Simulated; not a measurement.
## How the vibrations of BiTe change with volume

These are results of an electronic-structure code, DFT PBE, scalar-relativistic, plane waves, PAW, not measurements. Settings: 420 eV plane-wave cutoff, Γ-centred 12×12×12 mesh, Fermi-Dirac smearing of 0.15 eV. No spin polarisation. Phonons by linear response, acoustic sum rule imposed.

Equilibrium structure at this level:
```yaml
crystal:
  lattice:
    - [0.00000, 3.25488, 3.25488]
    - [3.25488, 0.00000, 3.25488]
    - [3.25488, 3.25488, 0.00000]
  atoms:
    - { symbol: Bi, position: [0.00000, 0.00000, 0.00000] }
    - { symbol: Te, position: [0.50000, 0.50000, 0.50000] }
```

In a metal, frequencies depend on the k mesh and the smearing, soft modes most. Spin–orbit coupling is left out, which can shift energies with elements as heavy as these.

Cells at 0.98 and 1.02 times the equilibrium volume were relaxed in shape and atoms as far as symmetry leaves them free; γ = −d ln ν / d ln V, modes matched by rank.

**Question.** Give the optical frequencies at Γ (cm⁻¹) at the three volumes and the mode Grüneisen parameters.

**Answer.**
```json
{"0.98 V": "91", "V": "85", "1.02 V": "79", "γ": "3.67", "degeneracy": "3"}
```

**Question.** What pressures hold the two strained cells, and what bulk modulus follows?

**Answer.** 0.98 GPa at 0.98 V and -0.87 GPa at 1.02 V, so B = −dP/d ln V ≈ 46 GPa.

Wall-clock times, where recorded: PBE single point (2 runs, 2 atoms), 2.5 to 2.7 s each; PBE cell relaxation (2 atoms), 14 s; PBE phonon run (3 runs), 34 to 38 s each. They ran on one thread of Intel Xeon 6975P-C (Granite Rapids). This isn't a like-for-like benchmark. The hosts were shared with other jobs. The program was a development build.
